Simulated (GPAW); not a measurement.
# BN (P6_3mc) in GPAW: further runs, part 2 of 2

GPAW 26.7.0.

**3. Relaxation of cell and atoms, PBEsol, target pressure 2 GPa, at which the enthalpy is minimised**

run.py

```python
from ase import Atoms
from ase.filters import FrechetCellFilter
from ase.io import write
from ase.optimize import BFGS
from ase.units import GPa
from gpaw import GPAW, PW, setup_paths

setup_paths.insert(0, '.')

atoms = Atoms(['N', 'N', 'B', 'B'],
              cell=[[2.5539396017, 0.0, 0.0],
                    [-1.2769698009, 2.2117765748, 0.0],
                    [0.0, 0.0, 4.226855]],
              scaled_positions=[[0.3333333333, 0.6666666667, 0.125276],
                                [0.6666666667, 0.3333333333, 0.625276],
                                [0.3333333333, 0.6666666667, 0.499724],
                                [0.6666666667, 0.3333333333, 0.999724]],
              pbc=True)

calc = GPAW(mode=PW(800),
            xc='PBEsol',
            kpts={'size': (9, 9, 5), 'gamma': True},
            occupations={'name': 'fermi-dirac', 'width': 0.05},
            nbands=18,
            convergence={'density': 1e-05, 'forces': 0.0001},
            maxiter=150,
            txt='gpaw.txt')
atoms.calc = calc
opt = BFGS(FrechetCellFilter(atoms, scalar_pressure=2 * GPa), trajectory='relax.traj', logfile='-')
done = opt.run(fmax=0.02, steps=60)
calc.write('gs.gpw')
write('result.traj', atoms)
print('Converged:', done)
print('Cell:', atoms.cell.cellpar().round(4))
print('Volume:', round(atoms.get_volume(), 4))
print(atoms.get_scaled_positions().round(5))
```

Potentials or basis: PAW data sets generated in the run's folder for this functional, pw.

On the command line:

```bash
gpaw-setup -f PBEsol B N
OMP_NUM_THREADS=1 python run.py
```

gpaw.txt:

```text
__  _  _
 | _ |_)|_||  |
 |__||  | ||/\| - 26.7.0

Input parameters:
  mode=PW(ecut=800.0),
  convergence={'density': 1e-05, 'forces': 0.0001},
  kpts=MonkhorstPack(size=(9, 9, 5), gamma=True),
  maxiter=150,
  nbands=18,
  occupations=Occupations(name='fermi-dirac', width=0.05),
  xc=XC(name='PBEsol')

Diagonalizing LCAO Hamiltonian
Converting LCAO to pw mode

          B

        B N

        N

Atoms  # Å, Bohr magnetons
|   | symbol |         x |        y |        z |    initial magnetic moments |
|---|--------|-----------|----------|----------|-----------------------------|
| 0 |      N | -0.000000 | 1.474518 | 0.529523 | ( 0.0000,  0.0000,  0.0000) |
| 1 |      N |  1.276970 | 0.737259 | 2.642951 | ( 0.0000,  0.0000,  0.0000) |
| 2 |      B | -0.000000 | 1.474518 | 2.112261 | ( 0.0000,  0.0000,  0.0000) |
| 3 |      B |  1.276970 | 0.737259 | 4.225688 | ( 0.0000,  0.0000,  0.0000) |

Unit cell  # Å
| periodic |         x |        y |        z |  lengths |     angles |
|----------|-----------|----------|----------|----------|------------|
|      yes |  2.553940 | 0.000000 | 0.000000 | 2.553940 |  90.000000 |
|      yes | -1.276970 | 2.211777 | 0.000000 | 2.553940 |  90.000000 |
|      yes |  0.000000 | 0.000000 | 4.226855 | 4.226855 | 120.000000 |

Number of symmetries: 6
Symmetry operations  # r_c * U_cc + t_c -> r_c
|   | kind |            matrix            |
|---|------|------------------------------|
| 0 |  σ   |  1, 1, 0,  0,-1, 0,  0, 0, 1 |
[... 400 lines left out ...]
  External:          0.000000
  Xc:              -38.348975
  Entropy:          -0.000000
  Spinorbit:         0.000000
  ----------------------------
  Free energy:     -36.841911
  Extrapolated:    -36.841911
[... 214 lines left out ...]
SCF iterations
|iter     | |      energy | eigst |  dens |force |
|---------|-|-------------|-------|-------|------|
|iter:   1| |  -36.857445 | -1.49 |       |      |
|iter:   2| |  -36.854356 | -4.39 | -1.91 |      |
|iter:   3| |  -36.843558 | -3.38 | -1.97 |      |
|iter:   4| |  -36.843511 | -5.15 | -2.74 |      |
|iter:   5| |  -36.843526c| -5.66 | -3.15 |      |
|iter:   6| |  -36.843529c| -6.95 | -3.95 |      |
|iter:   7| |  -36.843529c| -8.06c| -4.62 |      |
|iter:   8| |  -36.843529c| -9.36c| -5.76c|      |
|iter:   9| |  -36.843529c|-10.53c| -6.44c|-4.88c|

Converged in 9 steps
Energy contributions relative to reference atoms: (reference = -4283.654871)

Energy contributions:
  Kinetic:          36.328747
  Coulomb:         -34.119710
  Zero:              0.203205
  External:          0.000000
  Xc:              -39.255771
  Entropy:          -0.000000
  Spinorbit:         0.000000
  ----------------------------
  Free energy:     -36.843529
  Extrapolated:    -36.843529
[... 214 lines left out ...]
SCF iterations
|iter     | |      energy | eigst |  dens |force |
|---------|-|-------------|-------|-------|------|
|iter:   1| |  -36.843587 | -3.96 |       |      |
|iter:   2| |  -36.843597 | -6.60 | -3.01 |      |
|iter:   3| |  -36.843701c| -5.79 | -3.03 |      |
|iter:   4| |  -36.843711c| -7.41c| -3.66 |      |
|iter:   5| |  -36.843712c| -7.65c| -4.15 |      |
|iter:   6| |  -36.843712c| -8.07c| -4.56 |      |
|iter:   7| |  -36.843712c| -9.14c| -5.31c|      |
|iter:   8| |  -36.843712c| -9.98c| -6.19c|-4.79c|

Converged in 8 steps
Energy contributions relative to reference atoms: (reference = -4283.654871)

Energy contributions:
  Kinetic:          36.261217
  Coulomb:         -34.068601
  Zero:              0.203186
  External:          0.000000
  Xc:              -39.239513
  Entropy:           0.000000
  Spinorbit:         0.000000
  ----------------------------
  Free energy:     -36.843712
  Extrapolated:    -36.843712
[... 40 lines left out ...]
Forces  # eV/Ang
|        x |        y |        z |
|----------|----------|----------|
|  0.00000 |  0.00000 |  0.00658 |  # N    0
| -0.00000 | -0.00000 |  0.00659 |  # N    1
| -0.00000 |  0.00000 | -0.00640 |  # B    2
|  0.00000 |  0.00000 | -0.00640 |  # B    3

# Writing to gs.gpw (mode='')
```

It took 3.3 min on 1 thread of Intel Xeon at 2.50GHz (Skylake/Cascade Lake), shared host; peak memory 0.23 GiB.

Results:

```
Free energy                                            : -36.8437 eV
Relaxed volume                                         : 5.83 Å³/atom
Relaxed cell                                           : a = 2.534 Å, b = 2.534 Å, c = 4.192 Å, α = 90.00°, β = 90.00°, γ = 120.00°
Space group after relaxing (to 0.05 Å)                 : P6_3mc (No. 186)
Energy change on relaxing (the enthalpy is what falls) : -1.1 meV/atom
Ionic steps                                            : 4
Pressure after relaxing                                : 2.0 GPa
Largest force after relaxing                           : 0.007 eV/Å
Band gap on the k mesh                                 : 4.94 eV, indirect (least direct gap 8.26 eV)
```

Forces on the atoms (eV/Å):
```
N    0.000  0.000  0.007
N    0.000  0.000  0.007
B    0.000  0.000 -0.006
B    0.000  0.000 -0.006
```

Step by step:
| step | energy change (eV) | largest force (eV/Å) | pressure (GPa) | volume (Å³) |
| --- | --- | --- | --- | --- |
| 1 | 0.0000 | 0.0120 | -7.12 | 23.88 |
| 2 | -0.0028 | 0.0014 | -5.78 | 23.79 |
| 3 | -0.0044 | 0.0207 | 2.14 | 23.30 |
| 4 | -0.0046 | 0.0066 | 2.00 | 23.31 |

Final structure:
```
N B
1.0
     2.53407    0.00000    0.00000
    -1.26704    2.19457    0.00000
     0.00000    0.00000    4.19188
N B
2 2
Direct
  0.33333 0.66667 0.12528
  0.66667 0.33333 0.62528
  0.33333 0.66667 0.49973
  0.66667 0.33333 0.99973
```

Caveat: the real-space grid changes only in steps as the cell moves; an odd mesh through Γ misses points on the zone boundary, where band edges often lie.

**4. Relaxation of cell and atoms, PBEsol, target pressure 5 GPa, at which the enthalpy is minimised**

run.py, as its differences from that of step 3:

```diff
@@ -28,3 +28,3 @@
 atoms.calc = calc
-opt = BFGS(FrechetCellFilter(atoms, scalar_pressure=2 * GPa), trajectory='relax.traj', logfile='-')
+opt = BFGS(FrechetCellFilter(atoms, scalar_pressure=5 * GPa), trajectory='relax.traj', logfile='-')
 done = opt.run(fmax=0.02, steps=60)
```

On the command line:

```bash
gpaw-setup -f PBEsol B N
OMP_NUM_THREADS=1 python run.py
```

It took 3.2 min on 1 thread of Intel Xeon at 2.50GHz (Skylake/Cascade Lake), shared host; peak memory 0.22 GiB.

The run converged. Its results:

| Quantity | Value |
| --- | --- |
| Free energy | -36.8384 eV |
| Relaxed volume | 5.78 Å³/atom |
| Relaxed cell | a = 2.528 Å, b = 2.528 Å, c = 4.182 Å, α = 90.00°, β = 90.00°, γ = 120.00° |
| Space group after relaxing (to 0.05 Å) | P6_3mc (No. 186) |
| Energy change on relaxing (the enthalpy is what falls) | +0.2 meV/atom |
| Ionic steps | 4 |
| Pressure after relaxing | 5.0 GPa |
| Largest force after relaxing | 0.007 eV/Å |
| Band gap on the k mesh | 4.92 eV, indirect (least direct gap 8.29 eV) |

Forces in eV/Å, atoms in the order of the input:
```
N    0.000  0.000  0.007
N    0.000  0.000  0.007
B    0.000  0.000 -0.007
B    0.000  0.000 -0.007
```

The path:
```csv
step,energy change (eV),largest force (eV/Å),pressure (GPa),volume (Å³)
1,0.0000,0.0120,-7.12,23.88
2,-0.0036,0.0005,-5.33,23.76
3,0.0013,0.0225,5.23,23.13
4,0.0008,0.0069,4.99,23.14
```

Final structure:
```xyz
4
Lattice="2.5278 0.0000 0.0000 -1.2639 2.1891 0.0000 0.0000 0.0000 4.1815" Properties=species:S:1:pos:R:3 pbc="T T T"
N     0.0000    1.4594    0.5240
N     1.2639    0.7297    2.6147
B     0.0000    1.4594    2.0895
B     1.2639    0.7297    4.1803
```

Levels at points of the mesh, in eV from the valence-band top:
| k point | band 5 | band 6 | band 7 | band 8 | band 9 | band 10 | band 11 | band 12 |
| --- | --- | --- | --- | --- | --- | --- | --- | --- |
| (0.00, 0.00, 0.00) | -2.18 | -0.29 | 0.00 | 0.00 | 8.40 | 8.40 | 8.67 | 9.74 |

Caveat: the real-space grid changes only in steps as the cell moves; an odd mesh through Γ misses points on the zone boundary, where band edges often lie.

**5. Relaxation of cell and atoms, PBEsol, target pressure 10 GPa, at which the enthalpy is minimised**

run.py, as its differences from that of step 4:

```diff
@@ -28,3 +28,3 @@
 atoms.calc = calc
-opt = BFGS(FrechetCellFilter(atoms, scalar_pressure=5 * GPa), trajectory='relax.traj', logfile='-')
+opt = BFGS(FrechetCellFilter(atoms, scalar_pressure=10 * GPa), trajectory='relax.traj', logfile='-')
 done = opt.run(fmax=0.02, steps=60)
```

On the command line:

```bash
gpaw-setup -f PBEsol B N
OMP_NUM_THREADS=1 python run.py
```

It took 3.1 min on 1 thread of Intel Xeon at 2.50GHz (Skylake/Cascade Lake), shared host; peak memory 0.21 GiB.

It converged, with:

```
Free energy                                            : -36.8228 eV
Relaxed volume                                         : 5.72 Å³/atom
Relaxed cell                                           : a = 2.518 Å, b = 2.518 Å, c = 4.165 Å, α = 90.00°, β = 90.00°, γ = 120.00°
Space group after relaxing (to 0.05 Å)                 : P6_3mc (No. 186)
Energy change on relaxing (the enthalpy is what falls) : +4.1 meV/atom
Ionic steps                                            : 4
Pressure after relaxing                                : 10.0 GPa
Largest force after relaxing                           : 0.007 eV/Å
Band gap on the k mesh                                 : 4.90 eV, indirect (least direct gap 8.35 eV)
```

Forces in eV/Å, atoms in the order of the input:
```
N    0.000  0.000  0.007
N    0.000  0.000  0.007
B    0.000  0.000 -0.007
B    0.000  0.000 -0.007
```

Stress tensor (GPa, compression positive):
```
 9.94  0.00  0.00
 0.00  9.94  0.00
 0.00  0.00 10.08
```

Step by step:
| step | energy change (eV) | largest force (eV/Å) | pressure (GPa) | volume (Å³) |
| --- | --- | --- | --- | --- |
| 1 | 0.0000 | 0.0120 | -7.12 | 23.88 |
| 2 | -0.0046 | 0.0014 | -4.60 | 23.71 |
| 3 | 0.0184 | 0.0250 | 10.52 | 22.84 |
| 4 | 0.0163 | 0.0071 | 9.98 | 22.86 |

Final structure:
```
N B
1.0
     2.51769    0.00000    0.00000
    -1.25884    2.18038    0.00000
     0.00000    0.00000    4.16496
N B
2 2
Direct
  0.33333 0.66667 0.12535
  0.66667 0.33333 0.62535
  0.33333 0.66667 0.49966
  0.66667 0.33333 0.99966
```

Levels at points of the mesh, in eV from the valence-band top:
```tsv
k point	band 4	band 5	band 6	band 7	band 8	band 9	band 10	band 11	band 12	band 13
(0.00, 0.00, 0.00)	-2.21	-2.21	-0.30	0.00	0.00	8.44	8.44	8.73	9.89	11.21
```

Caveat: the real-space grid changes only in steps as the cell moves; an odd mesh through Γ misses points on the zone boundary, where band edges often lie.

**6. Summary**

```csv
cell,target pressure,gap on the mesh (eV),pressure (GPa),largest force (eV/Å)
relaxed,-,4.96,0.1,0.02
relaxed to 2 GPa,2 GPa,4.94,2.0,0.01
relaxed to 5 GPa,5 GPa,4.92,5.0,0.01
relaxed to 10 GPa,10 GPa,4.90,10.0,0.01
```

Alike in all rows: task relaxation of cell and atoms; level PBEsol; potentials or basis PAW data sets generated in the run's folder for this functional, pw; no spin polarisation; k mesh 9 × 9 × 5; cutoff (eV) 800; smearing fermi-dirac 0.05 eV.

Caveats: the real-space grid changes only in steps as the cell moves; an odd mesh through Γ misses points on the zone boundary, where band edges often lie.

Total energies depend on the potentials used, so only differences within one code and one set of settings carry meaning.
